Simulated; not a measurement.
## BiClO: experiment and calculation

**The experiment to reproduce.**

From a printed reference work, data compilation, for a bulk crystal of BiClO: lattice constant a 3.883 Å; lattice constant c 7.347 Å.

The results are compared with them further down.

The calculation used DFT PBE, scalar-relativistic, plane waves, PAW.

Plane waves to 420 eV, a k mesh through Γ of 6×6×4 on the computed 6-atom cell and Gaussian smearing (0.02 eV); no spin polarisation.

Relaxed structure, symmetry kept:

Space group P4/nmm:1 (No. 129). a = 3.911 Å, b = 3.911 Å, c = 8.110 Å, α = 90.00°, β = 90.00°, γ = 90.00°
| atom | site | symmetry | x | y | z |
| --- | --- | --- | --- | --- | --- |
| Bi | 2c | 4mm | 0.0000 | 0.5000 | 0.1575 |
| Cl | 2c | 4mm | 0.0000 | 0.5000 | 0.6709 |
| O | 2a | -4m2 | 0.0000 | 0.0000 | 0.0000 |

```json
{
  "Space group": "P4/nmm (No. 129)",
  "Volume per atom": "139.5 bohr³",
  "Formation energy from the elements' standard states (uncorrected)": "-1.262 eV/atom",
  "Kohn–Sham band gap": "2.61 eV, indirect from (0.000, 0.417, -0.500) to Z",
  "Löwdin character of the top 1 eV of the valence band": "Cl 3p 62 %, O 2p 30 %",
  "Löwdin character of the lowest 1 eV of the conduction band": "Bi 6p 74 %, O 2s 9 %",
  "Electron masses at the edge by Cartesian direction of the standard setting (m_e; degenerate bands sorted by energy; no spin-orbit coupling)": "x: 0.28; y: 0.28; z: 1.7",
  "Hole masses at the edge by Cartesian direction of the standard setting (m_e; degenerate bands sorted by energy; no spin-orbit coupling)": "x: 0.66; y: 1.0; z: 4.6",
  "Electronic dielectric constant xx, yy, zz of the standard setting (independent particles)": "6.5, 6.5, 5.3",
  "Bader charges (e)": "Bi (2 in the cell) 1.85, Cl (2 in the cell) -0.67, O (2 in the cell) -1.17"
}
```

Spin-orbit coupling is left out, which matters for the bands of heavy elements. Each cell of BiClO holds layers, and where no dispersion correction was added their binding is poorly described.

A measured lattice constant a of BiClO is 3.883 Å (a printed reference work, data compilation); the calculated 3.911 Å misses it by +0.7 %. A measured lattice constant c of BiClO is 7.347 Å (a printed reference work, data compilation); the calculated 8.110 Å misses it by +10.4 %. So large a difference can come from the functional (as between layers that it hardly binds), but also from another choice of axes, another phase or a misread value. The calculation is for 0 K without zero-point motion.

Run times: 15 of the runs behind this (inputs of 2 to 6 atoms) took 5.9 s to 4.5 min of wall time each (median 85 s), on one thread of Arm Neoverse N1 (where recorded). For example: PBE cell relaxation, 35 s; PBE fixed-volume relaxation (7 runs), 82 s to 1.7 min each; PBE single point, 2.2 min. Launch command of the longest: `dft run input.yaml --threads 1 --pin off --max-ram 2560MiB --backend cpu --events-out ev --progress --plain --runs-dir out`. Each time covers all that its run computed. Some hosts were shared, so the times are rough. The program was a development build.
